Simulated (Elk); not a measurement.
Runs of Elk 11.2.3 (patched build) on MgS (Niningerite). It takes space group Fm-3m (No. 225, cubic). Conventional cell: a = 5.203 Å, b = 5.203 Å, c = 5.203 Å, α = 90.00°, β = 90.00°, γ = 90.00°. S (site symmetry m-3m) is surrounded by 6 Mg at 2.60 Å. Mg (site symmetry m-3m) has 6 S at 2.60 Å as nearest neighbours. 

```tsv
task	level	potentials or basis	band path	tasks	muffin-tin radii	gmaxvr	lmaxapw	rgkmax	gap on the mesh (eV)	V0 of scaled cells (Å³/atom)	B0 (GPa)
band structure	LDA	APW+lo	G-X-W-K-G-L-U-W-L-K	[0, 21]	S 2.2, Mg 2.2 bohr	14	9	8	2.69	-	-
single point	PBEsol	APW+lo converged	-	[0, 33, 43, 53]	S 2.2, Mg 2.2 bohr	20	10	10	2.83	-	-
equation of state	PBEsol	APW+lo converged	-	-	S 2.2, Mg 2.2 bohr	20	10	10	-	17.39	78
equation of state	LDA	APW+lo converged	-	-	Mg 2.2, S 2.2 bohr	20	10	10	-	16.87	(b)
band structure	TB-mBJ	APW+lo	G-X-W-K-G-L-U-W-L-K	[0, 21]	S 2.2, Mg 2.2 bohr	14	9	8	(a)	-	-
```

Alike in all rows: no spin polarisation; cell as given; k mesh 9 × 9 × 9; smearing fermi-dirac 0.05 eV.

**Question.** Fill in the values left out.

**Answer.** (a) 4.13; (b) 83.

Caveats: the mesh misses the band edges, which the band path finds closer together (some runs); an odd mesh through Γ misses points on the zone boundary, where band edges often lie (some runs); this is a model potential without an energy functional, so only levels have meaning (some runs).

Runs at the PBE level aren't shown here.

Wall times with 2 atoms in the input: LDA band structure, 8.7 s on 4 threads; TB-mBJ band structure, 32 s on 4 threads; PBEsol single point (2 runs), 27 s to 2.6 min each on 4 threads; LDA equation of state, 4.9 min on 2 threads. They ran on Arm Neoverse V1 or Intel Xeon Platinum 8259CL (Skylake/Cascade Lake). The times give a sense of scale, and aren't a controlled comparison. The hosts were shared, so the times are rough.
